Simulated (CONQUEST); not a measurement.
LaCuSb2 under changes of volume

One of the cells (25.079 Å³/atom); the others are scaled copies at fixed shape and fractional positions:

```xyz
8
Lattice="4.3965 0.0000 0.0000 0.0000 4.3965 0.0000 0.0000 0.0000 10.3795" Properties=species:S:1:pos:R:3 pbc="T T T"
La    0.0000    2.1983    7.7920
La    2.1983    0.0000    2.5875
Sb    0.0000    2.1983    3.7018
Sb    2.1983    0.0000    6.6777
Sb    0.0000    0.0000    0.0000
Sb    2.1983    2.1983    0.0000
Cu    0.0000    0.0000    5.1897
Cu    2.1983    2.1983    5.1897
```

The cell is a database's computed one.

```yaml
Program: CONQUEST 1.3
Functional: PBE
Potentials_or_basis: PseudoDojo NC PBE, DZP, grid of 48 × 48 × 120 points
k_mesh: 6 × 6 × 3
Occupations: fermi-dirac, width 0.05 eV
Spin: no spin polarisation
```

```tsv
volume (Å³/atom)	energy over the lowest point (meV/atom)	pressure (GPa)	largest force (eV/Å)
23.574	57.38	8.1	0.754
24.076	34.92	6.3	0.641
24.577	18.08	4.5	0.524
25.079	?	?	?
25.581	1.54	1.2	0.323
26.082	0.00	-0.2	0.259
26.584	2.41	-1.4	0.256
```

Question: What does the run at 25.079 Å³/atom give?

Answer: Energy over the lowest point 7.21 meV/atom; pressure 2.5 GPa; largest force 0.426 eV/Å.

Worked out: A Birch-Murnaghan fit of order 3 (a polynomial in V^(-2/3)) to the other rows has its minimum at 26.01 Å³/atom with B0 = V·E''(V) = 66 GPa and B' = 5.0 at fixed shape and positions, which overstates the stiffness. It gives 7.39 meV/atom at 25.079 Å³/atom, against the run's 7.21, and -dE/dV = 2.7 GPa, against 2.5.

Energies are extrapolated to zero smearing.

Caveats: the basis of atomic orbitals isn't converged, which shifts pressures, moduli and gaps.

Timing: 7 timed runs behind this (PBE equation of state) took 5.8 to 6.8 min of wall time each (median 6.4 min), on one thread of Intel Xeon Platinum 8488C (Sapphire Rapids). Launch command: `OMP_NUM_THREADS=1 Conquest`. The hosts were shared with other jobs, which can slow a run.
